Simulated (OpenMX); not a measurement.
# SnSe2 (P-3m1) in OpenMX: notebook, part 2 of 2

OpenMX 3.8.5. Earlier steps stand in the parts before.

## Step 3: Single point, LDA, 25.73 Å³/atom

File SnSe2.dat:

```
System.CurrrentDirectory             ./
System.Name                          SnSe2
DATA.PATH                            ./DFT_DATA13
level.of.stdout                      1
level.of.fileout                     0
Species.Number                       2
<Definition.of.Atomic.Species
  Sn  Sn7.0-s3p2d2           Sn_CA13
  Se  Se7.0-s3p2d2           Se_CA13
Definition.of.Atomic.Species>

Atoms.Number                         3
Atoms.SpeciesAndCoordinates.Unit     FRAC
<Atoms.SpeciesAndCoordinates
    1  Sn    0.0000000000    0.0000000000    0.0000000000   7.000  7.000
    2  Se    0.6666666667    0.3333333333    0.7510000000   3.000  3.000
    3  Se    0.3333333333    0.6666666667    0.2490000000   3.000  3.000
Atoms.SpeciesAndCoordinates>

Atoms.UnitVectors.Unit               Ang
<Atoms.UnitVectors
     3.8110000000    0.0000000000    0.0000000000
    -1.9055000000    3.3004228138    0.0000000000
     0.0000000000    0.0000000000    6.1360000000
Atoms.UnitVectors>

scf.XcType                           LDA
scf.SpinPolarization                 off
scf.ElectronicTemperature            580.226
scf.energycutoff                     500.0
scf.maxIter                          100
scf.EigenvalueSolver                 band
scf.Kgrid                            9 9 5
scf.Mixing.Type                      rmm-diisk
scf.Init.Mixing.Weight               0.05
scf.Min.Mixing.Weight                0.001
scf.Max.Mixing.Weight                0.3
scf.Mixing.History                   25
scf.Mixing.StartPulay                8
scf.criterion                        1.0e-8
MD.Type                              nomd
```

Potentials or basis: OpenMX 2013 LDA set, Sn7.0-s3p2d2, Se7.0-s3p2d2, fixed grid of 45 × 45 × 84 points.

Launch:

```
openmx SnSe2.dat -nt 1 > SnSe2.std
```

SnSe2.out:

```text
Required cutoff energy (Ryd) for 3D-grids = 500.0000
      Used cutoff energy (Ryd) for 3D-grids = 513.7927, 513.7927, 517.9525
  Num. of grids of a-, b-, and c-axes = 45, 45, 84

  Num.Grid1.    45
  Num.Grid2.    45
  Num.Grid3.    84

  Cell_Volume =    520.823279051535 (Bohr^3)
  GridVol     =      0.003061865250 (Bohr^3)
  Cell vectors (bohr) of the grid cell (gtv)
    gtv_a =  0.160038794277,  0.000000000000,  0.000000000000
    gtv_b = -0.080019397139,  0.138597661434,  0.000000000000
    gtv_c =  0.000000000000,  0.000000000000,  0.138039984118
    |gtv_a| =  0.160038794277
    |gtv_b| =  0.160038794276
    |gtv_c| =  0.138039984118

***********************************************************

***********************************************************
                  SCF history at MD= 1
***********************************************************

   SCF=   1  NormRD=  1.000000000000  Uele= -15.786423751986
   SCF=   2  NormRD=  1.033053296290  Uele= -15.858107251145
   SCF=   3  NormRD=  0.991994270221  Uele= -15.876349085397
   SCF=   4  NormRD=  0.521942138991  Uele= -16.094589834613
   SCF=   5  NormRD=  0.311940315104  Uele= -16.191332981310
   SCF=   6  NormRD=  0.204242205151  Uele= -16.235236429230
   SCF=   7  NormRD=  0.140231065512  Uele= -16.256028381255
[... 159 lines left out ...]
  s           1    0.014142346  0.014142346   0.028284693   0.000000000
   sum over m      0.014142346  0.014142346   0.028284693   0.000000000
  s           2   -0.008092764 -0.008092764  -0.016185528   0.000000000
   sum over m     -0.008092764 -0.008092764  -0.016185528   0.000000000
   sum over m+mul  0.625074076  0.625074076   1.250148152   0.000000000
  px          0    0.251484984  0.251484984   0.502969967   0.000000000
  py          0    0.251485191  0.251485191   0.502970382   0.000000000
  pz          0    0.253102973  0.253102973   0.506205946   0.000000000
   sum over m      0.756073147  0.756073147   1.512146295   0.000000000
  px          1   -0.004579200 -0.004579200  -0.009158399   0.000000000
  py          1   -0.004579379 -0.004579379  -0.009158759   0.000000000
  pz          1    0.001706612  0.001706612   0.003413225   0.000000000
[... 66 lines left out ...]
  d3z^2-r^2   0    0.010685389  0.010685389   0.021370777   0.000000000
  dx^2-y^2    0    0.012923370  0.012923370   0.025846739   0.000000000
  dxy         0    0.012923315  0.012923315   0.025846630   0.000000000
  dxz         0    0.018943476  0.018943476   0.037886952   0.000000000
  dyz         0    0.018943548  0.018943548   0.037887096   0.000000000
   sum over m      0.074419097  0.074419097   0.148838194   0.000000000
  d3z^2-r^2   1    0.000753700  0.000753700   0.001507399   0.000000000
  dx^2-y^2    1   -0.000611392 -0.000611392  -0.001222784   0.000000000
  dxy         1   -0.000611399 -0.000611399  -0.001222798   0.000000000
  dxz         1    0.003051875  0.003051875   0.006103751   0.000000000
  dyz         1    0.003051911  0.003051911   0.006103822   0.000000000
   sum over m      0.005634695  0.005634695   0.011269390   0.000000000
   sum over m+mul  0.080053792  0.080053792   0.160107584   0.000000000

***********************************************************
       xyz-coordinates (Ang) and forces (Hartree/Bohr)
***********************************************************

<coordinates.forces
  3
    1    Sn     0.00000   0.00000   0.00000   0.000000000003  0.000000000000  0.000000000001
    2    Se     1.90550   1.10014   4.60814  -0.000000008773  0.000044168336 -0.015123900487
    3    Se    -0.00000   2.20028   1.52786   0.000000008771 -0.000044168336  0.015123900487
coordinates.forces>

***********************************************************
       Fractional coordinates of the final structure
***********************************************************

     1     Sn     0.00000000000000   0.00000000000000   0.00000000000000
     2     Se     0.66666666670000   0.33333333330000   0.75100000000000
     3     Se     0.33333333330000   0.66666666670000   0.24900000000000
```

Results:

```yaml
Free_energy: -2480.4251 eV
Largest_force: 0.778 eV/Å
Band_gap_on_the_k_mesh: 0.57 eV, indirect (least direct gap 0.92 eV)
Mulliken_charges: Sn +0.75; Se -0.37 e
```

Caveat: the basis has few d functions beyond the semicore shells, which can make volumes several per cent too large; Mulliken charges move with the basis; spin-orbit coupling is left out, which moves the levels of the heavy elements; an odd mesh through Γ misses points on the zone boundary, where band edges often lie; the basis of atomic orbitals isn't converged, which shifts pressures, moduli and gaps.

## Step 4: Single point, LDA, 25.21 Å³/atom (volume scaled by 0.98)

SnSe2.dat, as its differences from that of step 3:

```diff
@@ -21,5 +21,5 @@
 <Atoms.UnitVectors
-     3.8110000000    0.0000000000    0.0000000000
-    -1.9055000000    3.3004228138    0.0000000000
-     0.0000000000    0.0000000000    6.1360000000
+     3.7854220481    0.0000000000    0.0000000000
+    -1.8927110241    3.2782716577    0.0000000000
+     0.0000000000    0.0000000000    6.0948175511
 Atoms.UnitVectors>
@@ -29,3 +29,2 @@
 scf.ElectronicTemperature            580.226
-scf.energycutoff                     500.0
 scf.maxIter                          100
@@ -41 +40,3 @@
 MD.Type                              nomd
+scf.Ngrid                            45 45 84
+scf.energycutoff                     500.0
```

Launch:

```
openmx SnSe2.dat -nt 1 > SnSe2.std
```

The run converged. Its results:

- Free energy: -2480.3968 eV
- Largest force: 0.995 eV/Å
- Band gap on the k mesh: 0.60 eV, indirect (least direct gap 1.01 eV)
- Mulliken charges: Sn +0.76; Se -0.38 e

Caveat: the basis has few d functions beyond the semicore shells, which can make volumes several per cent too large; Mulliken charges move with the basis; spin-orbit coupling is left out, which moves the levels of the heavy elements; an odd mesh through Γ misses points on the zone boundary, where band edges often lie; the basis of atomic orbitals isn't converged, which shifts pressures, moduli and gaps.

## Step 5: Single point, LDA, 26.24 Å³/atom (volume scaled by 1.02)

SnSe2.dat, as its differences from that of step 4:

```diff
@@ -21,5 +21,5 @@
 <Atoms.UnitVectors
-     3.7854220481    0.0000000000    0.0000000000
-    -1.8927110241    3.2782716577    0.0000000000
-     0.0000000000    0.0000000000    6.0948175511
+     3.8362391461    0.0000000000    0.0000000000
+    -1.9181195731    3.3222805555    0.0000000000
+     0.0000000000    0.0000000000    6.1766369459
 Atoms.UnitVectors>
```

Launch:

```
openmx SnSe2.dat -nt 1 > SnSe2.std
```

The run converged. Its results:

```
Free energy            : -2480.4387 eV
Largest force          : 0.578 eV/Å
Band gap on the k mesh : 0.55 eV, indirect (least direct gap 0.84 eV)
Mulliken charges       : Sn +0.73; Se -0.37 e
```

Caveat: the basis has few d functions beyond the semicore shells, which can make volumes several per cent too large; Mulliken charges move with the basis; spin-orbit coupling is left out, which moves the levels of the heavy elements; an odd mesh through Γ misses points on the zone boundary, where band edges often lie; the basis of atomic orbitals isn't converged, which shifts pressures, moduli and gaps.

## Step 6: Single point, LDA, 24.70 Å³/atom (volume scaled by 0.96)

SnSe2.dat, as its differences from that of step 5:

```diff
@@ -21,5 +21,5 @@
 <Atoms.UnitVectors
-     3.8362391461    0.0000000000    0.0000000000
-    -1.9181195731    3.3222805555    0.0000000000
-     0.0000000000    0.0000000000    6.1766369459
+     3.7594936861    0.0000000000    0.0000000000
+    -1.8797468431    3.2558170375    0.0000000000
+     0.0000000000    0.0000000000    6.0530709152
 Atoms.UnitVectors>
```

Potentials or basis: OpenMX 2013 LDA set, Sn7.0-s3p2d2, Se7.0-s3p2d2, fixed grid of 45 × 45 × 84 points.

Launch:

```
openmx SnSe2.dat -nt 1 > SnSe2.std
```

Results (log left out):

```yaml
Free_energy: -2480.3517 eV
Largest_force: 1.231 eV/Å
Band_gap_on_the_k_mesh: 0.62 eV, indirect (least direct gap 1.11 eV)
Mulliken_charges: Sn +0.77; Se -0.38 e
```

Caveat: the basis has few d functions beyond the semicore shells, which can make volumes several per cent too large; Mulliken charges move with the basis; spin-orbit coupling is left out, which moves the levels of the heavy elements; an odd mesh through Γ misses points on the zone boundary, where band edges often lie; the basis of atomic orbitals isn't converged, which shifts pressures, moduli and gaps; forces of over 1 eV/Å show positions far from the minimum, so gaps and moduli don't describe the material at rest.

## Step 7: Single point, LDA, 26.76 Å³/atom (volume scaled by 1.04)

SnSe2.dat, as its differences from that of step 6:

```diff
@@ -21,5 +21,5 @@
 <Atoms.UnitVectors
-     3.7594936861    0.0000000000    0.0000000000
-    -1.8797468431    3.2558170375    0.0000000000
-     0.0000000000    0.0000000000    6.0530709152
+     3.8611504880    0.0000000000    0.0000000000
+    -1.9305752440    3.3438544104    0.0000000000
+     0.0000000000    0.0000000000    6.2167461018
 Atoms.UnitVectors>
```

Launch:

```
openmx SnSe2.dat -nt 1 > SnSe2.std
```

It converged, with:

```yaml
Free_energy: -2480.4387 eV
Largest_force: 0.391 eV/Å
Band_gap_on_the_k_mesh: 0.53 eV, indirect (least direct gap 0.77 eV)
Mulliken_charges: Sn +0.72; Se -0.36 e
```

Caveat: the basis has few d functions beyond the semicore shells, which can make volumes several per cent too large; Mulliken charges move with the basis; spin-orbit coupling is left out, which moves the levels of the heavy elements; an odd mesh through Γ misses points on the zone boundary, where band edges often lie; the basis of atomic orbitals isn't converged, which shifts pressures, moduli and gaps.

## Step 8: Single point, LDA, 24.18 Å³/atom (volume scaled by 0.94)

SnSe2.dat, as its differences from that of step 7:

```diff
@@ -21,5 +21,5 @@
 <Atoms.UnitVectors
-     3.8611504880    0.0000000000    0.0000000000
-    -1.9305752440    3.3438544104    0.0000000000
-     0.0000000000    0.0000000000    6.2167461018
+     3.7332026603    0.0000000000    0.0000000000
+    -1.8666013302    3.2330483413    0.0000000000
+     0.0000000000    0.0000000000    6.0107403631
 Atoms.UnitVectors>
```

Launch:

```
openmx SnSe2.dat -nt 1 > SnSe2.std
```

The run converged. Its results:

```
Free energy            : -2480.2878 eV
Largest force          : 1.484 eV/Å
Band gap on the k mesh : 0.64 eV, indirect (least direct gap 1.21 eV)
Mulliken charges       : Sn +0.78; Se -0.39 e
```

Caveat: the basis has few d functions beyond the semicore shells, which can make volumes several per cent too large; Mulliken charges move with the basis; spin-orbit coupling is left out, which moves the levels of the heavy elements; an odd mesh through Γ misses points on the zone boundary, where band edges often lie; the basis of atomic orbitals isn't converged, which shifts pressures, moduli and gaps; forces of over 1 eV/Å show positions far from the minimum, so gaps and moduli don't describe the material at rest.

## Step 9: Single point, LDA, 27.27 Å³/atom (volume scaled by 1.06)

SnSe2.dat, as its differences from that of step 8:

```diff
@@ -21,5 +21,5 @@
 <Atoms.UnitVectors
-     3.7332026603    0.0000000000    0.0000000000
-    -1.8666013302    3.2330483413    0.0000000000
-     0.0000000000    0.0000000000    6.0107403631
+     3.8857444663    0.0000000000    0.0000000000
+    -1.9428722331    3.3651534204    0.0000000000
+     0.0000000000    0.0000000000    6.2563442784
 Atoms.UnitVectors>
```

Potentials or basis: OpenMX 2013 LDA set, Sn7.0-s3p2d2, Se7.0-s3p2d2, fixed grid of 45 × 45 × 84 points.

Launch:

```
openmx SnSe2.dat -nt 1 > SnSe2.std
```

It converged, with:

* Free energy: -2480.4265 eV
* Largest force: 0.218 eV/Å
* Band gap on the k mesh: 0.50 eV, indirect (least direct gap 0.70 eV)
* Mulliken charges: Sn +0.71; Se -0.35 e

Caveat: the basis has few d functions beyond the semicore shells, which can make volumes several per cent too large; Mulliken charges move with the basis; spin-orbit coupling is left out, which moves the levels of the heavy elements; an odd mesh through Γ misses points on the zone boundary, where band edges often lie; the basis of atomic orbitals isn't converged, which shifts pressures, moduli and gaps.

## Step 10: Equation of state, LDA

This step only gathers the single runs of the series.

The run converged. Its results:

```
Equilibrium volume                        : 26.50 Å³/atom
Bulk modulus at fixed shape and positions : 68 GPa
Pressure derivative of the bulk modulus   : 4.6
```

Energy against volume, from the lowest point:
```
volume (Å³/atom)  energy (meV/atom)
          24.182              50.29
          24.697              29.01
          25.212              13.97
          25.726               4.51
          26.241               0.00
          26.755               0.01
          27.270               4.05
```

Caveat: the basis has few d functions beyond the semicore shells, which can make volumes several per cent too large; volumes in these bases differ from converged ones by about 1 %, for some elements by several; the cell was scaled at fixed shape and fractional positions, which overstates the stiffness of a crystal with free parameters, most of all of layers and chains; the basis of atomic orbitals isn't converged, which shifts pressures, moduli and gaps.
